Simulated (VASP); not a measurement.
The system is MnAu.

```xyz
2
Lattice="3.2078 0.0000 0.0000 0.0000 3.2078 0.0000 0.0000 0.0000 3.2078" Properties=species:S:1:pos:R:3 pbc="T T T"
Au    0.0000    0.0000    0.0000
Mn    1.6039    1.6039    1.6039
```

The cell comes from a database or a generator and needn't be the stable form of this composition.

| Quantity | Value |
| --- | --- |
| Program | VASP 6.6.1 |
| Task | relaxation of cell and atoms |
| Functional | PBEsol |
| Potentials or basis | VASP PAW PBE potentials, release 64 (Au, Mn_pv) |
| Cutoff | 600 eV |
| k mesh | 8 × 8 × 8 |
| Occupations | fermi-dirac, width 0.05 eV |
| Spin | collinear spin, ferromagnetic start |
| Starting moments | [0.0, 4.0] μB |

At the start: pressure -6.2 GPa; volume 16.50 Å³/atom.

**Question.** How do energy, volume and symmetry change on relaxing?

**Answer.** Over 3 steps the energy falls by 17.7 meV/atom and the volume is 15.64 Å³/atom (-5.3 %); space group Pm-3m (No. 221, to 0.05 Å); moment 3.92 μB per cell.

Step by step:
```tsv
step	energy change (eV)	largest force (eV/Å)	pressure (GPa)	volume (Å³)
1	0.0000	0.0000	-6.20	33.01
2	-0.0143	0.0000	5.94	30.05
3	-0.0354	0.0000	-0.10	31.27
```

Final structure:
```
CELL_PARAMETERS angstrom
3.15057 0.00000 0.00000
0.00000 3.15057 0.00000
0.00000 0.00000 3.15057
ATOMIC_POSITIONS crystal
Au 0.00000 0.00000 0.00000
Mn 0.50000 0.50000 0.50000
```

Caveat: the PAW data sets were made with another functional, which shifts forces and pressure a little.

Cost: the PBEsol cell relaxation behind this (2 atoms in its input) took 54 s of wall time on one MPI rank of Intel Xeon 6975P-C (Granite Rapids). Launch command: `mpirun -np 1 vasp_std > vasp.out`. The host was shared with other jobs, which can slow a run.
